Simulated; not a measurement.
# Hf (Im-3m): further runs

One crystal, Hf, is run at these levels: PBEsol; tasks: single point, equation of state.

All numbers are computed with an electronic-structure code; they aren't measurements. Logs are shortened: lines on timing, memory, paths and dates and some standing lists are left out, and cuts for length are marked.

### Step 1. Starting point

It takes space group Im-3m (No. 229, cubic). The conventional cell has a = 3.610 Å, b = 3.610 Å, c = 3.610 Å, α = 90.00°, β = 90.00°, γ = 90.00°. Hf (site symmetry m-3m) is surrounded by 8 Hf at 3.13 Å.

This isn't the form of Hf at room conditions, which is hcp.

### Step 2. Single point, PBEsol, 22.11 Å³/atom (volume scaled by 0.94)

File input.yaml:

```yaml
crystal:
  lattice:
    - [-1.7681529262, 1.7681529262, 1.7681529262]
    - [1.7681529262, -1.7681529262, 1.7681529262]
    - [1.7681529262, 1.7681529262, -1.7681529262]
  atoms:
    - { symbol: Hf, position: [0.0, 0.0, 0.0] }
hamiltonian:
  xc: pbesol
  pseudopotentials: { kind: paw }
kpoints:
  mp_grid: { grid: [10, 10, 10] }
scf:
  occupations: { method: fermi_dirac, width: 0.05 }
output:
  forces: true
  stress: true
  eigenvalues: true
```

Potentials or basis: built-in PAW.

Launch:

```
$ dft run input.yaml --threads 2 --pin off --max-ram 5632MiB --backend cpu --events-out ev --progress --plain --runs-dir out
```

The program printed:

```text
Warning: RAYON_NUM_THREADS=2 ignored (pool sized by the plan → 2); use --threads N
Engine: dft, x86_64-unknown-linux-gnu
Pseudopotentials: kind: paw
Pseudopotential: Hf, paw, valence charge 26, recommended cutoff 420 eV (normal), Hf.paw
Functional definition: PBEsol
  exchange = pbesol_x
  correlation = pbesol_c
Crystal: 1 atoms, lattice volume = 22.112 Å³
Basis set: ecut = 420 eV, 429 PW (Γ), exchange–correlation on 48×48×48 points (8 copies of the dense FFT grid, shifted against one another)
Bands: 17, of which v1, the nominal top of the filled ones, is band 13 counted from 1 (12 counted from 0)
Symmetry: 48 space group operations
Space group: Im-3m (ITA 229), of the structure as read, at distance tolerance 2.8e-5 Å
k-points: 47 of 1000
Non-local potential: Hf, projectors of the file, l = 0: 3, l = 1: 2, l = 2: 2, l = 3: 3
PAW form: soft (Blöchl's): semilocal exchange-correlation on the pseudo side does not see the compensation charge
PAW frozen core: Hf, regenerated for the run's functional, and the local potential with it (the file was generated under x = pbe(κ = 0.804, μ = 0.2195149727645171), c = pbe(β = 0.06672455060314922))
PAW one-centre angular grid: Hf, 590 points (default); XC on 64 Gauss nodes
Initial density: superposition of atomic densities (neutral atoms: chi_scale 0, normalization atom), corrected by the library's trained network
Initial wavefunctions: pseudopotential atomic-orbital guess
Functional: x = pbesol(κ = 0.804, μ = 0.12345679012345678), c = pbesol(β = 0.046)
SCF iter   1: F=—  HF=-15597.858395 eV  |F-HF|=—  |Δ(HF+E_count)|=         —  Δρ=3.32e-3  dr2=1.38e-3  ethr=1.77e-3  ⟨swp⟩=5.0  Hψ=3403  notcnv=0
preconditioner: auto → Kerker (q_TF=auto, 2.803 Å⁻¹)  [metal: Δε(μ)=0.043 eV  Ē_g=18.438 eV  σ=0.050 eV  W_gap=0.21  n_scr=12 (ndim 8)  ℏωp=38.7 eV  f_vac=0.000  D(μ)=1.59/eV (n_scr^D=18)]
SCF iter   2: F=—  HF=-15597.858212 eV  |F-HF|=—  |Δ(HF+E_count)|=   1.83e-4  Δρ=1.94e-3  dr2=5.10e-4  ethr=5.29e-6  ⟨swp⟩=2.6  Hψ=1720  notcnv=0
SCF iter   3: F=—  HF=-15597.858239 eV  |F-HF|=—  |Δ(HF+E_count)|=   2.64e-5  Δρ=7.09e-4  dr2=7.14e-5  ethr=1.96e-6  ⟨swp⟩=2.0  Hψ=1127  notcnv=0
SCF iter   4: F=—  HF=-15597.858177 eV  |F-HF|=—  |Δ(HF+E_count)|=   6.22e-5  Δρ=2.13e-4  dr2=6.73e-6  ethr=2.75e-7  ⟨swp⟩=2.1  Hψ=1397  notcnv=0  defer=1
SCF iter   5: F=—  HF=-15597.858179 eV  |F-HF|=—  |Δ(HF+E_count)|=   2.30e-6  Δρ=2.80e-5  dr2=1.81e-7  ethr=2.59e-8  ⟨swp⟩=2.0  Hψ=1181  notcnv=0
SCF iter   6: F=—  HF=-15597.858178 eV  |F-HF|=—  |Δ(HF+E_count)|=   3.74e-7  Δρ=6.73e-6  dr2=6.22e-9  ethr=3.85e-10  ⟨swp⟩=5.6  Hψ=3613  notcnv=0
SCF iter   7: F=-15597.858178 eV  HF=-15597.858178 eV  |F-HF|=1.28e-8  |Δ(HF+E_count)|=   7.74e-9  Δρ=1.79e-6  dr2=4.66e-10  ethr=2.39e-11  ⟨swp⟩=4.3  Hψ=2766  notcnv=0
SCF 1 converged in 7 iterations: F = -15597.858178 eV  dr2 = 4.66e-10
SCF converged after 7 iterations
Free energy (F): -15597.858178 eV
Harris-Foulkes:  -15597.858178 eV  (|F-HF|=1.28e-8)
Internal energy: -15597.844725 eV  (E = F + TS)
E sigma→0 (E₀):  -15597.851452 eV
Entropy (-TS):   -0.013454 eV (-13.454 meV/atom)
Fermi energy:    19.659775 eV
--- Per-component energies (eV) ---
  E_band       = 40.555675
  E_kinetic    = 425.039445
  E_local      = -5044.401805  (includes V_loc(G=0)·N_el)
  E_nonlocal   = -1238.813979
  E_hartree    = 2372.769792
  E_xc         = -297.711955
  E_vxc        = -265.936320  (∫ρ·V_xc dr)
  E_paw        = -6807.236072  (= ΣΔE_a)
  E_vpaw       = 1419.130270  (= ΣTr[D̂ρ^β])
  E_aug_tail   = -0.000001  (compensation charges beyond the density's cutoff)
  E_ewald      = -5008.741241
  E_core_change = 1.251092  (= ΣΔE_core)
  E_smearing   = -0.013454  (= −TS)
  E_closure    = -0.000000  (closes the sum)
  Σ components = -15597.858178   (vs F -15597.858178, Δ=0.00e0)
--- Forces (eV/Å), atoms counted from 1 ---
  atom   1  Hf     0.00000000     0.00000000     0.00000000
  max |Σ_I F_I| component: 1.61e-30 eV/Å
--- Stress (GPa, compression-positive) ---
       -3.757021       0.000000       0.000000
        0.000000      -3.757021      -0.000000
        0.000000      -0.000000      -3.757021
  P = ⅓ Tr σ = -3.7570 GPa (-37.570 kbar)
--- Band table (eV; the first three rows and the last of 47) ---
  k-point 0: bands = ["-41.8273", "-10.0835", "-10.0835", "-10.0835", "8.2038", "8.2038", "8.2038", "8.2793", "8.2793", "8.2793", "8.3110", "12.5813", "21.1584", "21.1584", "21.1584", "23.9870", "23.9870"]
  k-point 1: bands = ["-41.8205", "-10.1710", "-10.1108", "-10.0839", "8.2061", "8.2090", "8.2091", "8.2743", "8.2773", "8.2775", "8.3044", "12.9521", "20.9059", "21.0452", "21.5311", "23.6252", "23.9887"]
  k-point 2: bands = ["-41.8026", "-10.3939", "-10.1816", "-10.0850", "8.2111", "8.2230", "8.2233", "8.2624", "8.2661", "8.2740", "8.2943", "13.9578", "20.3211", "20.5301", "22.6124", "23.3752", "24.0565"]
  k-point 46: bands = ["-41.7011", "-10.6842", "-10.6842", "-10.6842", "8.1864", "8.2368", "8.2368", "8.2368", "8.2885", "8.2885", "8.2885", "17.0280", "17.0280", "26.5079", "26.5079", "26.5079", "26.9665"]
```

It took 5.4 s on 2 threads of Intel Xeon at 2.50GHz (Skylake/Cascade Lake), shared host; peak memory 0.31 GiB.

What came out:

* Free energy: -15597.8582 eV
* Pressure: -3.8 GPa
* Band gap on the k mesh: none (metal or under the smearing width)

Caveat: the PAW data sets come from PBE, with cores solved anew for the run's functional, which leaves a small shift of forces and pressure.

### Step 3. Single point, PBEsol, 22.58 Å³/atom (volume scaled by 0.96)

Changes to input.yaml since step 2:

```diff
@@ -2,5 +2,5 @@
   lattice:
-    - [-1.7681529262, 1.7681529262, 1.7681529262]
-    - [1.7681529262, -1.7681529262, 1.7681529262]
-    - [1.7681529262, 1.7681529262, -1.7681529262]
+    - [-1.7806051177, 1.7806051177, 1.7806051177]
+    - [1.7806051177, -1.7806051177, 1.7806051177]
+    - [1.7806051177, 1.7806051177, -1.7806051177]
   atoms:
```

Potentials or basis: built-in PAW.

Launch:

```
$ dft run input.yaml --threads 2 --pin off --max-ram 5632MiB --backend cpu --events-out ev --progress --plain --runs-dir out
```

Wall time 5.3 s (2 threads of Intel Xeon at 2.50GHz (Skylake/Cascade Lake), shared host); peak memory 0.31 GiB.

Results (log left out):

| Item | Value |
| --- | --- |
| Free energy | -15597.8443 eV |
| Pressure | -5.7 GPa |
| Band gap on the k mesh | none (metal or under the smearing width) |

Caveat: the PAW data sets come from PBE, with cores solved anew for the run's functional, which leaves a small shift of forces and pressure.

### Step 4. Single point, PBEsol, 23.05 Å³/atom (volume scaled by 0.98)

Changes to input.yaml since step 3:

```diff
@@ -2,5 +2,5 @@
   lattice:
-    - [-1.7806051177, 1.7806051177, 1.7806051177]
-    - [1.7806051177, -1.7806051177, 1.7806051177]
-    - [1.7806051177, 1.7806051177, -1.7806051177]
+    - [-1.792885541, 1.792885541, 1.792885541]
+    - [1.792885541, -1.792885541, 1.792885541]
+    - [1.792885541, 1.792885541, -1.792885541]
   atoms:
```

Launch:

```
$ dft run input.yaml --threads 2 --pin off --max-ram 5632MiB --backend cpu --events-out ev --progress --plain --runs-dir out
```

It took 6 s on 2 threads of Intel Xeon at 2.50GHz (Skylake/Cascade Lake), shared host; peak memory 0.31 GiB.

The run converged. Its results:

```
Free energy            : -15597.8250 eV
Pressure               : -7.4 GPa
Band gap on the k mesh : none (metal or under the smearing width)
```

Caveat: the PAW data sets come from PBE, with cores solved anew for the run's functional, which leaves a small shift of forces and pressure.

### Step 5. Single point, PBEsol, 23.52 Å³/atom

Changes to input.yaml since step 4:

```diff
@@ -2,5 +2,5 @@
   lattice:
-    - [-1.792885541, 1.792885541, 1.792885541]
-    - [1.792885541, -1.792885541, 1.792885541]
-    - [1.792885541, 1.792885541, -1.792885541]
+    - [-1.805, 1.805, 1.805]
+    - [1.805, -1.805, 1.805]
+    - [1.805, 1.805, -1.805]
   atoms:
```

Launch:

```
$ dft run input.yaml --threads 2 --pin off --max-ram 5632MiB --backend cpu --events-out ev --progress --plain --runs-dir out
```

It took 5.5 s on 2 threads of Intel Xeon at 2.50GHz (Skylake/Cascade Lake), shared host; peak memory 0.31 GiB.

Results (log left out):

* Free energy: -15597.8008 eV
* Pressure: -9.0 GPa
* Band gap on the k mesh: none (metal or under the smearing width)

Caveat: the PAW data sets come from PBE, with cores solved anew for the run's functional, which leaves a small shift of forces and pressure.

### Step 6. Single point, PBEsol, 23.99 Å³/atom (volume scaled by 1.02)

Changes to input.yaml since step 5:

```diff
@@ -2,5 +2,5 @@
   lattice:
-    - [-1.805, 1.805, 1.805]
-    - [1.805, -1.805, 1.805]
-    - [1.805, 1.805, -1.805]
+    - [-1.8169539908, 1.8169539908, 1.8169539908]
+    - [1.8169539908, -1.8169539908, 1.8169539908]
+    - [1.8169539908, 1.8169539908, -1.8169539908]
   atoms:
@@ -18 +18,5 @@
   eigenvalues: true
+  write_density: true
+  write_potential: true
+  elf: true
+  volumetric_format: npy
```

Potentials or basis: built-in PAW.

Launch:

```
$ dft run input.yaml --threads 2 --pin off --max-ram 5632MiB --backend cpu --events-out ev --progress --plain --runs-dir out
```

Wall time 6.5 s (2 threads of Intel Xeon at 2.50GHz (Skylake/Cascade Lake), shared host); peak memory 0.32 GiB.

Results (log left out):

```yaml
Free_energy: -15597.7722 eV
Pressure: -10.4 GPa
Band_gap_on_the_k_mesh: none (metal or under the smearing width)
```

Caveat: the PAW data sets come from PBE, with cores solved anew for the run's functional, which leaves a small shift of forces and pressure.

### Step 7. Single point, PBEsol, 24.46 Å³/atom (volume scaled by 1.04)

Changes to input.yaml since step 6:

```diff
@@ -2,5 +2,5 @@
   lattice:
-    - [-1.8169539908, 1.8169539908, 1.8169539908]
-    - [1.8169539908, -1.8169539908, 1.8169539908]
-    - [1.8169539908, 1.8169539908, -1.8169539908]
+    - [-1.8287527239, 1.8287527239, 1.8287527239]
+    - [1.8287527239, -1.8287527239, 1.8287527239]
+    - [1.8287527239, 1.8287527239, -1.8287527239]
   atoms:
```

Launch:

```
$ dft run input.yaml --threads 2 --pin off --max-ram 5632MiB --backend cpu --events-out ev --progress --plain --runs-dir out
```

It took 6 s on 2 threads of Intel Xeon at 2.50GHz (Skylake/Cascade Lake), shared host; peak memory 0.32 GiB.

Results (log left out):

```yaml
Free_energy: -15597.7396 eV
Pressure: -11.7 GPa
Band_gap_on_the_k_mesh: none (metal or under the smearing width)
```

Caveat: the PAW data sets come from PBE, with cores solved anew for the run's functional, which leaves a small shift of forces and pressure.

### Step 8. Single point, PBEsol, 24.93 Å³/atom (volume scaled by 1.06)

File input.yaml:

```yaml
crystal:
  lattice:
    - [-1.8404011445, 1.8404011445, 1.8404011445]
    - [1.8404011445, -1.8404011445, 1.8404011445]
    - [1.8404011445, 1.8404011445, -1.8404011445]
  atoms:
    - { symbol: Hf, position: [0.0, 0.0, 0.0] }
hamiltonian:
  xc: pbesol
  pseudopotentials: { kind: paw }
kpoints:
  mp_grid: { grid: [10, 10, 10] }
scf:
  occupations: { method: fermi_dirac, width: 0.05 }
output:
  forces: true
  stress: true
  eigenvalues: true
```

Launch:

```
$ dft run input.yaml --threads 2 --pin off --max-ram 5632MiB --backend cpu --events-out ev --progress --plain --runs-dir out
```

Run time: 5.9 s. Hardware: 2 threads of Intel Xeon at 2.50GHz (Skylake/Cascade Lake), shared host; peak memory 0.31 GiB.

Results (log left out):

- Free energy: -15597.7034 eV
- Pressure: -12.9 GPa
- Band gap on the k mesh: none (metal or under the smearing width)

Caveat: the PAW data sets come from PBE, with cores solved anew for the run's functional, which leaves a small shift of forces and pressure.

### Step 9. Equation of state, PBEsol

Potentials or basis: built-in PAW.

No new run: the results of the series are fitted here.

What came out:

```
Equilibrium volume : 21.32 Å³/atom (rough: see the caveat)
Bulk modulus       : 109 GPa (rough)
```

Energy against volume, from the lowest point:
| volume (Å³/atom) | energy (meV/atom) |
| --- | --- |
| 22.112 | 0.00 |
| 22.582 | 13.89 |
| 23.052 | 33.17 |
| 23.523 | 57.33 |
| 23.993 | 85.94 |
| 24.464 | 118.54 |
| 24.934 | 154.77 |

Caveat: the minimum lies near or beyond the end of the volumes run. Spin-orbit coupling is left out, which matters for the levels of Hf.
